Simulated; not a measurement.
Geometry optimisation: input, command and trajectory.

```yaml
crystal:
  lattice:
    - [4.7785437459, 0.0, 0.0]
    - [-2.3892718729, 4.138340277, 0.0]
    - [0.0, 0.0, 10.5374307895]
  atoms:
    - { symbol: Hg, position: [0.294704267, 0.294704267, 0.0] }
    - { symbol: Hg, position: [0.0, 0.705295733, 0.6666666667] }
    - { symbol: Hg, position: [0.705295733, 0.0, 0.3333333333] }
    - { symbol: Te, position: [0.4980152376, 0.4980152376, 0.5] }
    - { symbol: Te, position: [0.0, 0.5019847624, 0.1666666667] }
    - { symbol: Te, position: [0.5019847624, 0.0, 0.8333333333] }
basis:
  ecutwfc: 500
kpoints:
  mp_grid: { grid: [6, 6, 4] }
hamiltonian:
  xc: r2scan
scf:
  occupations: { method: gaussian, width: 0.02 }
output:
  forces: true
  stress: true
  eigenvalues: true
relax:
  adjacent_minimum: "off"
  f_tol: 0.01
  max_steps: 30
  cell: { stress_tol: 0.1, fix: [volume] }
```

```bash
dft run input.yaml --threads 1 --pin off --max-ram 2560MiB --backend cpu --events-out ev --progress --plain --runs-dir out
```

Computed with DFT r2SCAN, scalar-relativistic, plane waves, PAW.

The volume is held at 1.06 times that of the relaxed cell.

Of 5 frames 4 are shown, positions in Å and forces in eV/Å; the SCF threshold varies from step to step. Steps run on the plane waves of an earlier cell, with a Pulay correction in the pressure. The basis is chosen afresh for the last frame, the zero of the energies, and at times for earlier ones too; energy and pressure step there, also at an unchanged geometry.

```xyz
6
Lattice="4.7785 0.0000 0.0000 -2.3893 4.1383 0.0000 0.0000 0.0000 10.5374" Properties=species:S:1:pos:R:3:forces:R:3 pbc="T T T" step=1 free_energy_over_end_meV_per_atom=2.84 pressure_GPa=-1.42
Hg    0.7041    1.2196    0.0000   -0.0122   -0.0211    0.0000
Hg   -1.6851    2.9188    7.0250   -0.0122    0.0211    0.0000
Hg    3.3703    0.0000    3.5125    0.0244    0.0000    0.0000
Te    1.1899    2.0610    5.2687    0.0992    0.1719    0.0000
Te   -1.1994    2.0774    1.7562    0.0992   -0.1719    0.0000
Te    2.3988    0.0000    8.7812   -0.1985    0.0000    0.0000
6
Lattice="4.7870 0.0000 0.0000 -2.3935 4.1457 0.0000 0.0000 0.0000 10.5001" Properties=species:S:1:pos:R:3:forces:R:3 pbc="T T T" step=2 free_energy_over_end_meV_per_atom=1.25 pressure_GPa=-0.34
Hg    0.6920    1.1985    0.0000   -0.0283   -0.0490    0.0000
Hg   -1.7015    2.9472    7.0001   -0.0283    0.0490    0.0000
Hg    3.4031    0.0000    3.5000    0.0566    0.0000    0.0000
Te    1.2227    2.1178    5.2500   -0.0749   -0.1298    0.0000
Te   -1.1708    2.0279    1.7500   -0.0749    0.1298    0.0000
Te    2.3416    0.0000    8.7501    0.1498    0.0000    0.0000
6
Lattice="4.7892 0.0000 0.0000 -2.3946 4.1476 0.0000 0.0000 0.0000 10.4906" Properties=species:S:1:pos:R:3:forces:R:3 pbc="T T T" step=3 free_energy_over_end_meV_per_atom=0.12 pressure_GPa=-0.65
Hg    0.6836    1.1840    0.0000   -0.0099   -0.0172    0.0000
Hg   -1.7110    2.9636    6.9938   -0.0099    0.0172    0.0000
Hg    3.4221    0.0000    3.4969    0.0199    0.0000    0.0000
Te    1.2129    2.1009    5.2453   -0.0014   -0.0025    0.0000
Te   -1.1817    2.0467    1.7484   -0.0014    0.0025    0.0000
Te    2.3633    0.0000    8.7422    0.0029    0.0000    0.0000
6
Lattice="4.7907 0.0000 0.0000 -2.3953 4.1488 0.0000 0.0000 0.0000 10.4842" Properties=species:S:1:pos:R:3:forces:R:3 pbc="T T T" step=5 free_energy_over_end_meV_per_atom=0.00 pressure_GPa=-0.57
Hg    0.6743    1.1679    0.0000   -0.0016   -0.0027    0.0000
Hg   -1.7210    2.9809    6.9895   -0.0016    0.0027    0.0000
Hg    3.4421    0.0000    3.4947    0.0031    0.0000    0.0000
Te    1.2143    2.1033    5.2421    0.0011    0.0018    0.0000
Te   -1.1810    2.0456    1.7474    0.0011   -0.0018    0.0000
Te    2.3620    0.0000    8.7368   -0.0021    0.0000    0.0000
```

The run took 2.1 min on 1 thread of Intel(R) Xeon(R) 6975P-C (Granite Rapids) (shared host), peak memory 1 GiB.

Spin–orbit coupling is left out, which can shift energies with elements as heavy as these.